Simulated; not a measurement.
Calculated electric field gradients for H7ClO3

The cell is a computed structure from the Materials Project (it need not be an observed phase), atoms as given.

```
CELL_PARAMETERS angstrom
6.13661 0.00000 0.00000
-2.26084 6.24648 0.00000
-2.39552 -2.73316 5.65464
ATOMIC_POSITIONS crystal
H 0.39560 0.03419 0.23016
H 0.57495 0.27222 0.46531
H 0.91490 0.20468 0.08215
H 0.17732 0.45272 0.08855
H 0.06316 0.45849 0.31393
H 0.74658 0.66963 0.78825
H 0.45127 0.53457 0.56727
H 0.22718 0.78171 0.65621
H 0.93953 0.56681 0.54477
H 0.73697 0.83840 0.57301
H 0.00080 0.02121 0.57679
H 0.70855 0.05927 0.46168
H 0.40563 0.44773 0.97971
H 0.23133 0.56254 0.86990
Cl 0.42457 0.13530 0.79466
Cl 0.97866 0.83200 0.11692
O 0.58558 0.15249 0.35073
O 0.07816 0.35806 0.18449
O 0.63788 0.59775 0.60637
O 0.12313 0.60188 0.59066
O 0.83300 0.00040 0.57898
O 0.32219 0.54783 0.01635
```

Atom numbers follow the list; atoms alike are taken as one site, whose name carries the number of the first.

Level of theory: DFT, PBE, plane waves and PAW, scalar-relativistic, 420 eV cutoff, Γ-centred 5×4×4 k-points, Fermi–Dirac smearing 0.02 eV.

C_Q = eQV_zz/h, which is 24.18 MHz for Q = 1 b and V_zz = 10²¹ V/m²; η = (V_xx − V_yy)/V_zz. Directions are in the Cartesian axes of the cell vectors above, for the atom listed; none is given where the gradient is under 0.02 or η is above 0.95.

**Question.** Which values are expected at the nuclei?

**Answer.** 

| site | first atom | first shell | V_zz (10²¹ V/m²) | η | direction of V_zz (x, y, z) |
| --- | --- | --- | --- | --- | --- |
| H1 | 1 | 1 O at 1.00 Å; also 1 Cl at 2.16 Å | 3.00 | 0.13 | 0.57 0.41 0.71 |
| H2 | 2 | 1 O at 0.99 Å; also 1 O at 1.96 Å | 3.36 | 0.15 | -0.61 0.44 0.66 |
| H3 | 3 | 1 O at 0.98 Å | 3.73 | 0.15 | 0.41 0.69 0.59 |
| H4 | 4 | 2 O at 1.19–1.23 Å, angle 167° | 0.40 | 0.17 | 0.56 0.71 -0.43 |
| H5 | 5 | 1 O at 1.00 Å; also 1 O at 1.69 Å | 2.78 | 0.19 | -0.65 0.28 0.71 |
| H6 | 6 | 1 O at 1.03 Å; also 1 Cl at 1.88 Å | 2.15 | 0.16 | 0.07 -0.05 1.00 |
| H7 | 7 | 1 O at 0.98 Å; also 1 O at 2.25 Å | 3.92 | 0.07 | 0.93 0.29 0.24 |
| H8 | 8 | 1 O at 1.02 Å; also 1 Cl at 1.99 Å | 2.55 | 0.15 | 0.10 0.93 0.36 |
| H9 | 9 | 1 O at 0.98 Å; also 1 O at 2.10 Å | 3.87 | 0.09 | 0.96 0.11 0.27 |
| H10 | 10 | 1 O at 1.02 Å; also 1 O at 1.61 Å | 2.30 | 0.20 | 0.23 0.97 0.04 |
| H11 | 11 | 1 O at 1.00 Å; also 1 Cl at 2.20 Å | 3.11 | 0.18 | 0.99 0.15 -0.03 |
| H12 | 12 | 2 O at 1.14–1.29 Å, angle 173° | 0.58 | 0.41 | 0.52 -0.59 0.62 |
| H13 | 13 | 1 O at 1.00 Å; also 1 Cl at 2.19 Å | 3.03 | 0.15 | 0.84 -0.52 -0.18 |
| H14 | 14 | 1 O at 0.99 Å; also 1 O at 1.88 Å | 3.19 | 0.11 | 0.27 -0.50 0.82 |
| Cl15 | 15 | 3 H at 1.99–2.20 Å; also 3 O at 3.01–3.14 Å | -5.12 | 0.89 | -0.51 -0.45 0.73 |
| Cl16 | 16 | 3 H at 1.88–2.69 Å; also 3 O at 2.91–3.21 Å | 4.00 | 0.83 | 0.42 0.13 0.90 |
| O17 | 17 | 3 H at 0.99–1.29 Å | -13.01 | 0.66 | 0.31 0.81 -0.50 |
| O18 | 18 | 3 H at 0.98–1.19 Å | -14.98 | 0.49 | -0.60 0.61 -0.52 |
| O19 | 19 | 2 H at 0.98–1.03 Å, angle 106°; also 3 H at 1.61–2.10 Å | 11.46 | 0.96 | – |
| O20 | 20 | 2 H at 0.98–1.02 Å, angle 105°; also 2 H at 1.69–1.88 Å | -11.52 | 0.98 | – |
| O21 | 21 | 3 H at 1.00–1.14 Å | -14.37 | 0.37 | -0.18 0.20 0.96 |
| O22 | 22 | 3 H at 0.99–1.23 Å | -13.25 | 0.60 | 0.37 0.74 0.56 |

At H1, H2, H3, H5, H6 and H7 and others V_zz points along its bond to O (within 3°) in each case. At O18 and O21 V_zz stands upright on the plane through its three neighbours (within 9°) in each case. At H4 V_zz points along the line of its two bonds (within 5°).

The lattice is static: at room temperature water may turn and average the couplings of its hydrogen. Where η is near 1 the sign of V_zz means little.

Hardware: 1 thread of Arm Neoverse V2 (aarch64; 8 cores open to the job, memory cap 2.5 GiB, no GPU), a shared host with a load of 0.7 a core. Wall time 56 s, CPU time 56 s, peak memory 0.62 GiB.
